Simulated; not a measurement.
All numbers below come from DFT PBE, scalar-relativistic, plane waves, PAW. All cells share a 420 eV cutoff and Γ-centred k meshes spaced at most about 0.3 Å⁻¹ (about 0.25 or finer for metals, 2π included). No spin polarisation.

Formation energies are uncorrected and count from the elements' standard states at the same level.

All energies are static (0 K, no zero-point motion). Kohn–Sham gaps at this level usually fall short of measured ones.

Other known phases may be missing.

A binary system X–Z gave these lowest structures (from databases or invented), with X the less electronegative element:

| x(Z) | space group | V (Å³/atom) | ΔE_f (eV/atom) | gap on mesh (eV) |
| --- | --- | --- | --- | --- |
| 0.250 | R-3m (No. 166) | 18.3 | 0.09 | 0.00 |
| 0.333 | P-4m2 (No. 115) | 20.1 | 0.04 | 0.00 |
| 0.400 | P-3m1 (No. 164) | 19.9 | -0.02 | 0.00 |
| 0.500 | F-43m (No. 216) | 20.9 | -0.43 | 1.58 |
| 0.600 | R-3m (No. 166) | 17.4 | -0.02 | 0.00 |
| 0.667 | P4/mbm (No. 127) | 18.5 | 0.10 | 0.00 |
| 0.750 | R-3c (No. 167) | 19.5 | 0.20 | 0.00 |
| 0.800 | F-43m (No. 216) | 48.7 | 0.46 | 0.00 |

**Question.** X is a p-block element of period 4 and Z is a p-block element of period 3. Which are they?

**Answer.** X = Ga, Z = P. The deepest point is GaP (F-43m, 20.9 Å³/atom, -0.43 eV/atom). Other pairs may give like rows; this one was computed.

Some structure types and database cells were kept out of the candidates from the start, so a known form may be missing.
